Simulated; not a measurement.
# WO3: gradients and densities at the nuclei, part 2 of 3

Wanted: quadrupolar parameters for every site of WO3, with a sense of how robust they are. The cell is a computed entry of the Materials Project. Planned: a single point, then r2SCAN, then a check of grid.

DFT, PBE, plane-wave PAW, default files, scalar-relativistic, as far as a step names no other. Earlier steps stand in the parts before.

## (3) Functional r2SCAN

File input.yaml:

```yaml
crystal:
  lattice:
    - [7.718553, 0.0, 0.0]
    - [0.0, 7.718553, 0.0]
    - [0.0, 0.0, 3.88256]
  atoms:
    - { symbol: W, position: [0.739668, 0.239668, 0.030514] }
    - { symbol: W, position: [0.260332, 0.760332, 0.030514] }
    - { symbol: W, position: [0.239668, 0.260332, 0.969486] }
    - { symbol: W, position: [0.760332, 0.739668, 0.969486] }
    - { symbol: O, position: [0.747532, 0.247532, 0.506931] }
    - { symbol: O, position: [0.752468, 0.747532, 0.493069] }
    - { symbol: O, position: [0.252468, 0.752468, 0.506931] }
    - { symbol: O, position: [0.247532, 0.252468, 0.493069] }
    - { symbol: O, position: [0.503041, 0.750417, 0.000773] }
    - { symbol: O, position: [0.003041, 0.749583, 0.999227] }
    - { symbol: O, position: [0.750417, 0.496959, 0.999227] }
    - { symbol: O, position: [0.496959, 0.249583, 0.000773] }
    - { symbol: O, position: [0.249583, 0.503041, 0.999227] }
    - { symbol: O, position: [0.749583, 0.996959, 0.000773] }
    - { symbol: O, position: [0.250417, 0.003041, 0.000773] }
    - { symbol: O, position: [0.996959, 0.250417, 0.999227] }
kpoints:
  mp_grid: { grid: [3, 3, 6] }
scf:
  occupations: { method: fermi_dirac, width: 0.02 }
hamiltonian:
  xc: r2scan
  pseudopotentials: { kind: paw }
output:
  forces: true
  stress: true
  populations: true
  efg: { quadrupole_moments_barn: { O: -0.02558 }, contact_densities: true }
```

Started as:

```
$ dft run input.yaml --threads 1 --pin off --max-ram 2560MiB --backend cpu --events-out ev --progress --plain --runs-dir out
```

What it wrote:

```text
Warning: RAYON_NUM_THREADS=1 ignored (pool sized by the plan → 1); use --threads N
W: output.efg is read without spin–orbit coupling, which moves field gradients at and beside such atoms by some per cent and up to a factor of two; PAW files take it under magnetization.noncollinear and magnetization.spin_orbit
Engine: dft, aarch64-unknown-linux-gnu
Pseudopotentials: kind: paw
Pseudopotential: W, paw, valence charge 14, recommended cutoff 500 eV (meta_gga), W.paw
Pseudopotential: O, paw, valence charge 6, recommended cutoff 500 eV (meta_gga), O.paw
Functional definition: r2SCAN
  parameter k0 = 0.174
  parameter k1 = 0.065
  parameter a1 = 4.9479
  exchange = r2scan_x(k0 = k0, k1 = k1, a1 = a1)
  correlation = r2scan_c
Crystal: 16 atoms, lattice volume = 231.308 Å³
Basis set: ecut = 500 eV, 5843 PW (Γ), exchange–correlation on 240×240×120 points (64 copies of the dense FFT grid, shifted against one another)
Bands: 80, of which v1, the nominal top of the filled ones, is band 64 counted from 1 (63 counted from 0)
Symmetry: 8 space group operations
Space group: P-421m (ITA 113), of the structure as read, at distance tolerance 6.1e-5 Å
k-points: 12 of 54 (time reversal used)
Non-local potential: W, projectors of the file, l = 0: 3, l = 1: 2, l = 2: 2, l = 3: 1
Non-local potential: O, projectors of the file, l = 0: 2, l = 1: 2, l = 2: 1
PAW form: soft (Blöchl's): semilocal exchange-correlation on the pseudo side does not see the compensation charge
PAW frozen core: W, regenerated for the run's functional (the file was generated under x = pbe(κ = 0.804, μ = 0.2195149727645171), c = pbe(β = 0.06672455060314922))
PAW frozen core: O, regenerated for the run's functional (the file was generated under x = pbe(κ = 0.804, μ = 0.2195149727645171), c = pbe(β = 0.06672455060314922))
PAW one-centre angular grid: W, 590 points (default); XC on 160 Gauss nodes
PAW one-centre angular grid: O, 302 points (default); XC on 160 Gauss nodes
Initial density: superposition of atomic densities (neutral atoms: chi_scale 0, normalization atom), corrected by the library's trained network
Initial wavefunctions: pseudopotential atomic-orbital guess
Functional: x = r2scan, c = r2scan; τ floored in thin density (d = 2e-4 eV/Å³)
SCF iter   1: F=—  HF=-48417.067459 eV  |F-HF|=—  |Δ(HF+E_count)|=         —  Δρ=1.28e-2  dr2=4.78e-1  dr2_τ=1.06e0  ethr=1.77e-3  ⟨swp⟩=6.0  Hψ=3496  notcnv=0  defer=41
preconditioner: auto → Resta (q_TF=auto, 2.472 Å⁻¹)  ε∞=5.2  [insulator: Δε(μ)=1.318 eV  Ē_g=11.690 eV  σ=0.020 eV  W_gap=1.00  n_scr=70 (ndim 8)  ℏωp=23.9 eV  f_vac=0.210  D(μ)=0.00/eV (n_scr^D=0)  ε∞_Penn≈5.2]
SCF iter   2: F=—  HF=-48417.164751 eV  |F-HF|=—  |Δ(HF+E_count)|=   9.73e-2  Δρ=6.85e-3  dr2=3.97e-2  dr2_τ=4.02e-2  ethr=3.73e-4  ⟨swp⟩=2.1  Hψ=1646  notcnv=0  defer=120
SCF iter   3: F=—  HF=-48417.164396 eV  |F-HF|=—  |Δ(HF+E_count)|=   3.55e-4  Δρ=3.05e-3  dr2=1.31e-2  dr2_τ=1.13e-3  ethr=3.11e-5  ⟨swp⟩=2.0  Hψ=1432  notcnv=0  defer=120
SCF iter   4: F=—  HF=-48417.164979 eV  |F-HF|=—  |Δ(HF+E_count)|=   5.83e-4  Δρ=1.15e-3  dr2=1.74e-3  dr2_τ=1.88e-4  ethr=1.02e-5  ⟨swp⟩=2.0  Hψ=946  notcnv=0  defer=120
SCF iter   5: F=—  HF=-48417.165316 eV  |F-HF|=—  |Δ(HF+E_count)|=   3.36e-4  Δρ=3.26e-4  dr2=2.14e-4  dr2_τ=2.29e-5  ethr=1.36e-6  ⟨swp⟩=2.1  Hψ=1270  notcnv=0  defer=120
SCF iter   6: F=—  HF=-48417.165340 eV  |F-HF|=—  |Δ(HF+E_count)|=   2.44e-5  Δρ=6.96e-5  dr2=1.75e-5  dr2_τ=8.58e-7  ethr=1.67e-7  ⟨swp⟩=2.0  Hψ=1259  notcnv=0  defer=120
SCF iter   7: F=—  HF=-48417.165141 eV  |F-HF|=—  |Δ(HF+E_count)|=   1.99e-4  Δρ=2.31e-5  dr2=1.79e-6  dr2_τ=1.70e-7  ethr=1.36e-8  ⟨swp⟩=2.3  Hψ=1408  notcnv=0  defer=120
SCF iter   8: F=-48417.165142 eV  HF=-48417.165142 eV  |F-HF|=2.41e-7  |Δ(HF+E_count)|=   1.28e-6  Δρ=4.62e-6  dr2=8.17e-8  dr2_τ=3.93e-9  ethr=7.81e-11  ⟨swp⟩=9.9  Hψ=4682  notcnv=0
SCF 1 converged in 8 iterations: F = -48417.165142 eV  dr2 = 8.17e-8
SCF converged after 8 iterations
Free energy (F): -48417.165142 eV
Harris-Foulkes:  -48417.165142 eV  (|F-HF|=2.41e-7)
Internal energy: -48417.165142 eV  (E = F + TS)
E sigma→0 (E₀):  -48417.165142 eV
Fermi energy:    5.609186 eV
--- Per-component energies (eV) ---
  E_band       = -1599.225822
  E_kinetic    = 3871.094104
  E_local      = -11037.982844  (includes V_loc(G=0)·N_el)
  E_nonlocal   = 556.310111
  E_hartree    = 4060.638805
  E_xc         = -1858.066285
  E_vxc        = -2281.046448  (∫ρ·V_xc dr)
  E_paw        = -36283.202639  (= ΣΔE_a)
  E_vpaw       = -963.862343  (= ΣTr[D̂ρ^β])
  E_aug_tail   = 0.012731  (compensation charges beyond the density's cutoff)
  E_vtau       = 134.953371  (kinetic-family band-sum trace: ∫τ·v_τ [+ j·A + Jᵃ·Aᵃ] dr)
  E_ewald      = -7723.234039
  E_core_change = -2.735086  (= ΣΔE_core)
  E_smearing   = -0.000000  (= −TS)
  E_closure    = -0.000000  (closes the sum)
  Σ components = -48417.165142   (vs F -48417.165142, Δ=0.00e0)
--- Forces (eV/Å), atoms counted from 1 ---
  atom   1  W     -0.66347307    -0.66347307     1.00206279
  atom   2  W      0.66347307     0.66347307     1.00206279
  atom   3  W     -0.66347307     0.66347307    -1.00206279
  atom   4  W      0.66347307    -0.66347307    -1.00206279
  atom   5  O     -0.01091941    -0.01091941    -1.08321270
  atom   6  O      0.01091941    -0.01091941     1.08321270
  atom   7  O      0.01091941     0.01091941    -1.08321270
  atom   8  O     -0.01091941     0.01091941     1.08321270
  atom   9  O     -0.70726445     0.01521165     0.04723973
  atom  10  O     -0.70726445    -0.01521165    -0.04723973
  atom  11  O      0.01521165     0.70726445    -0.04723973
  atom  12  O      0.70726445    -0.01521165     0.04723973
  atom  13  O     -0.01521165    -0.70726445    -0.04723973
  atom  14  O     -0.01521165     0.70726445     0.04723973
  atom  15  O      0.01521165    -0.70726445     0.04723973
  atom  16  O      0.70726445     0.01521165    -0.04723973
  max |Σ_I F_I| component: 2.22e-16 eV/Å
--- Stress (GPa, compression-positive) ---
      -11.712428       0.000000       0.000000
        0.000000     -11.712428      -0.000000
        0.000000      -0.000000     -11.507454
  P = ⅓ Tr σ = -11.6441 GPa (-116.441 kbar)
--- PAW observables at the nuclei: V_zz in 10²¹ V/m², potentials from the cell's mean, atoms counted from 1 ---
  atom   1  W  V_zz =    +3.901865   η = 0.2500   by run symmetry: allowed
            electrostatic potential = -14798.162024 V   contact ρ = 8818081.628261 e/Å³
  atom   2  W  V_zz =    +3.901865   η = 0.2500   by run symmetry: allowed
            electrostatic potential = -14798.162024 V   contact ρ = 8818081.628261 e/Å³
  atom   3  W  V_zz =    +3.901865   η = 0.2500   by run symmetry: allowed
            electrostatic potential = -14798.162024 V   contact ρ = 8818081.628261 e/Å³
  atom   4  W  V_zz =    +3.901865   η = 0.2500   by run symmetry: allowed
            electrostatic potential = -14798.162024 V   contact ρ = 8818081.628261 e/Å³
  atom   5  O  V_zz =    +3.945960   η = 0.0368   by run symmetry: allowed   C_q = -2.4407 MHz
            electrostatic potential = -622.347713 V   contact ρ = 2152.650074 e/Å³
  atom   6  O  V_zz =    +3.945960   η = 0.0368   by run symmetry: allowed   C_q = -2.4407 MHz
            electrostatic potential = -622.347713 V   contact ρ = 2152.650074 e/Å³
  atom   7  O  V_zz =    +3.945960   η = 0.0368   by run symmetry: allowed   C_q = -2.4407 MHz
            electrostatic potential = -622.347713 V   contact ρ = 2152.650074 e/Å³
  atom   8  O  V_zz =    +3.945960   η = 0.0368   by run symmetry: allowed   C_q = -2.4407 MHz
            electrostatic potential = -622.347713 V   contact ρ = 2152.650074 e/Å³
  atom   9  O  V_zz =    +4.542290   η = 0.0588   by run symmetry: allowed   C_q = -2.8095 MHz
            electrostatic potential = -622.399748 V   contact ρ = 2152.419941 e/Å³
  atom  10  O  V_zz =    +4.542290   η = 0.0588   by run symmetry: allowed   C_q = -2.8095 MHz
            electrostatic potential = -622.399748 V   contact ρ = 2152.419941 e/Å³
  atom  11  O  V_zz =    +4.542290   η = 0.0588   by run symmetry: allowed   C_q = -2.8095 MHz
            electrostatic potential = -622.399748 V   contact ρ = 2152.419941 e/Å³
  atom  12  O  V_zz =    +4.542290   η = 0.0588   by run symmetry: allowed   C_q = -2.8095 MHz
            electrostatic potential = -622.399748 V   contact ρ = 2152.419941 e/Å³
  atom  13  O  V_zz =    +4.542290   η = 0.0588   by run symmetry: allowed   C_q = -2.8095 MHz
            electrostatic potential = -622.399748 V   contact ρ = 2152.419941 e/Å³
  atom  14  O  V_zz =    +4.542290   η = 0.0588   by run symmetry: allowed   C_q = -2.8095 MHz
            electrostatic potential = -622.399748 V   contact ρ = 2152.419941 e/Å³
  atom  15  O  V_zz =    +4.542290   η = 0.0588   by run symmetry: allowed   C_q = -2.8095 MHz
            electrostatic potential = -622.399748 V   contact ρ = 2152.419941 e/Å³
  atom  16  O  V_zz =    +4.542290   η = 0.0588   by run symmetry: allowed   C_q = -2.8095 MHz
            electrostatic potential = -622.399748 V   contact ρ = 2152.419941 e/Å³
--- Band table (eV; the first three rows and the last of 12) ---
  k-point 0: bands = ["-71.8196", "-71.8194", "-71.8194", "-71.8192", "-35.3350", "-35.3328", "-35.3308", "-35.3308", "-35.2833", "-35.2811", "-35.2811", "-35.2787", "-35.2677", "-35.2677", "-35.2666", "-35.2633", "-14.1723", "-13.8973", "-13.8973", "-13.6250", "-13.4082", "-13.4063", "-13.3902", "-13.3902", "-12.3912", "-12.3680", "-12.3496", "-12.3496", "-1.9808", "-1.8504", "-1.8504", "-1.6738", "-0.2030", "1.5036", "1.5036", "1.5244", "1.6099", "1.6762", "1.6762", "1.8844", "2.0506", "2.0506", "2.3319", "2.3567", "2.3567", "2.3581", "2.6235", "2.6791", "2.7287", "3.0465", "3.0465", "3.3874", "3.5080", "3.8077", "3.8077", "3.8250", "3.8344", "3.8685", "3.8685", "3.8689", "3.8696", "3.9317", "3.9317", "5.0545", "6.1373", "6.3217", "6.3217", "6.3671", "6.4325", "9.2731", "9.2731", "9.3837", "9.3984", "9.4156", "9.4156", "10.3927", "10.4135", "10.4664", "10.4664", "10.5541"]
  k-point 1: bands = ["-71.8196", "-71.8194", "-71.8194", "-71.8191", "-35.3342", "-35.3321", "-35.3300", "-35.3300", "-35.2990", "-35.2966", "-35.2966", "-35.2941", "-35.2672", "-35.2672", "-35.2658", "-35.2630", "-14.0656", "-13.7678", "-13.7678", "-13.4021", "-13.3480", "-13.2393", "-13.2393", "-13.2351", "-12.3844", "-12.3613", "-12.3433", "-12.3433", "-1.9772", "-1.8480", "-1.8480", "-1.6742", "-0.1811", "0.7240", "0.8068", "0.8068", "0.8798", "0.9623", "1.2776", "1.2776", "1.4733", "1.6622", "1.6622", "2.0075", "2.0075", "2.2561", "2.2611", "2.9612", "3.0153", "3.0153", "3.0402", "3.0657", "3.1840", "3.4812", "3.6613", "3.6613", "3.8690", "3.9362", "3.9362", "3.9941", "3.9941", "4.0429", "4.0896", "5.0563", "6.1546", "7.1392", "7.1392", "7.1558", "7.2226", "9.2779", "9.2779", "9.5558", "9.5821", "9.5932", "9.5932", "10.4159", "10.5376", "11.2254", "11.2254", "11.5868"]
  k-point 2: bands = ["-71.8195", "-71.8193", "-71.8193", "-71.8190", "-35.3338", "-35.3327", "-35.3303", "-35.3303", "-35.3272", "-35.3260", "-35.3260", "-35.3251", "-35.2659", "-35.2659", "-35.2645", "-35.2617", "-13.9399", "-13.6544", "-13.6544", "-13.3936", "-12.7427", "-12.7229", "-12.7229", "-12.7147", "-12.3706", "-12.3479", "-12.3305", "-12.3305", "-1.9697", "-1.8526", "-1.8526", "-1.7076", "-0.9286", "-0.8432", "-0.8432", "-0.7377", "-0.1362", "0.0941", "0.1481", "0.1972", "0.1972", "1.6784", "1.6784", "1.8702", "1.8702", "1.9293", "1.9596", "2.4691", "2.4691", "2.7206", "2.7494", "2.9430", "3.0865", "3.2397", "3.3715", "3.3715", "3.7457", "3.9461", "3.9461", "4.7463", "4.7550", "4.7550", "4.7618", "5.0612", "6.1702", "8.5137", "8.5268", "8.5268", "8.5983", "9.2862", "9.2862", "10.1022", "10.1247", "10.1501", "10.1501", "10.4345", "10.5470", "11.7487", "11.7487", "12.8262"]
  k-point 11: bands = ["-71.8193", "-71.8192", "-71.8192", "-71.8191", "-35.3454", "-35.3438", "-35.3438", "-35.3422", "-35.3154", "-35.3135", "-35.3116", "-35.3107", "-35.2821", "-35.2813", "-35.2794", "-35.2776", "-13.5617", "-13.3750", "-13.3712", "-13.1546", "-12.7863", "-12.6980", "-12.6871", "-12.6262", "-12.3992", "-12.3852", "-12.3852", "-12.3715", "-1.8176", "-1.8070", "-1.8061", "-1.7926", "-1.0537", "-0.8811", "-0.8499", "-0.6001", "0.0982", "0.1044", "0.1395", "0.1864", "0.4666", "0.9044", "1.0005", "1.0224", "1.0266", "1.0659", "1.1064", "1.2670", "1.3404", "1.5294", "1.5682", "2.2912", "3.7370", "3.9542", "3.9780", "3.9789", "4.0012", "4.0783", "4.2464", "4.6438", "4.7052", "4.7846", "4.7891", "4.8388", "7.7065", "8.8692", "8.9028", "9.3632", "9.4046", "9.4372", "9.4996", "9.6516", "10.0169", "10.0766", "10.1075", "10.1449", "12.3464", "13.2497", "13.2582", "14.5375"]
--- Löwdin populations: 16 sites ---
  site symbol       q [e]
     0      W     11.9933
     1      W     11.9933
     2      W     11.9933
     3      W     11.9933
     4      O      6.6081
     5      O      6.6081
     6      O      6.6081
     7      O      6.6081
     8      O      6.6208
     9      O      6.6208
    10      O      6.6208
    11      O      6.6208
    12      O      6.6208
    13      O      6.6208
    14      O      6.6208
    15      O      6.6208
  spilling = 0.004904 (of n_electrons = 128.000000)
```

It took 65 s on 1 thread of Arm Neoverse V1, shared host; peak memory 0.89 GiB.

State: gap on the mesh 1.07 eV, largest force 1.373 eV/Å, pressure -11.6 GPa.

Beside the values of step 2 (V_zz in 10²¹ V/m²):

| site | atoms | V_zz, PBE | V_zz, r2SCAN | η, PBE | η, r2SCAN |
| --- | --- | --- | --- | --- | --- |
| W | 1, 2, 3, … | 3.88 | 3.90 | 0.24 | 0.25 |
| O5 | 5, 6, 7, … | 3.68 | 3.95 | 0.04 | 0.04 |
| O9 | 9, 10, 11, … | 4.22 | 4.54 | 0.06 | 0.06 |

The sizes of the gradients above 0.15 moved by 7 % in the median, 8 % at the site that moves most (small gradients counted from 0.15; O9, 4.22 to 4.54). The cutoff follows the datasets, from 420 to 500 eV.

[end of part 2 of 3]
